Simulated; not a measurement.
# AgBiSe2: a single-point run

Aim: a sound single-point run of AgBiSe2. The structure is shown as the input types it.

Method: density functional or hybrid calculation with the settings of its input, plane waves (as first typed).

4 further runs of the same task are left out: 1 for a known fault of the program, 3 that didn't finish.

## 1. Starting point

The structure is trigonal, space group R-3m (No. 166). Conventional cell: a = 4.174 Å, b = 4.174 Å, c = 19.777 Å, α = 90.00°, β = 90.00°, γ = 120.00°. Ag (site symmetry -3m) has 6 Se at 2.88 Å as nearest neighbours. Around Bi (site symmetry -3m) lie 6 Se at 2.96 Å. Around Se (site symmetry 3m) lie 3 Ag at 2.88 Å and 3 Bi at 2.96 Å.

Coordinates:

```
CELL_PARAMETERS angstrom
2.08685 1.20484 6.59240
-2.08685 1.20484 6.59240
0.00000 -2.40968 6.59240
ATOMIC_POSITIONS crystal
Ag 0.00000 0.00000 0.00000
Bi 0.50000 0.50000 0.50000
Se 0.74619 0.74619 0.74619
Se 0.25381 0.25381 0.25381
```

## 2. The calculation

input.yaml reads:

```yaml
crystal:
  lattice:
    - [2.0868452045, 1.2048406405, 6.5923958074]
    - [-2.0868452045, 1.2048406405, 6.5923958074]
    - [0.0, -2.4096812811, 6.5923958074]
  atoms:
    - { symbol: Ag, position: [0.0, 0.0, 0.0] }
    - { symbol: Bi, position: [0.5, 0.5, 0.5] }
    - { symbol: Se, position: [0.7461861626, 0.7461861626, 0.7461861626] }
    - { symbol: Se, position: [0.2538138374, 0.2538138374, 0.2538138374] }
kpoints:
  mp_grid: { grid: [6, 6, 6] }
hamiltonian:
  xc: pbe
scf:
  occupations: { method: fixed }
  n_extra_bands: 5
  mixing: { beta: 0.005 }
  max_iter: 81
output:
  forces: true
  stress: true
  eigenvalues: true
```

Started as:

```sh
dft run input.yaml --threads 4 --pin off --max-ram 3686MiB --backend cpu --events-out ev --progress --plain --runs-dir out
```

Q: Will this input give a usable result? If not, why, and what should change?

The run converged and reported no error. Convergence says nothing about whether the input makes sense.

The suspect setting: scf.mixing.beta is 0.005. What could go wrong: mixing too weak. Here it converged all the same; such a setting changes the road, not the converged state.

The test: delete scf.mixing.beta (the default then holds).

Of two timed runs behind this (inputs of 4 atoms), the shorter needed 2.4 s of wall time and the longer 5.1 s, on 4 threads (processor not recorded). For example: PBE single point, 2.4 s. The program was a development build.
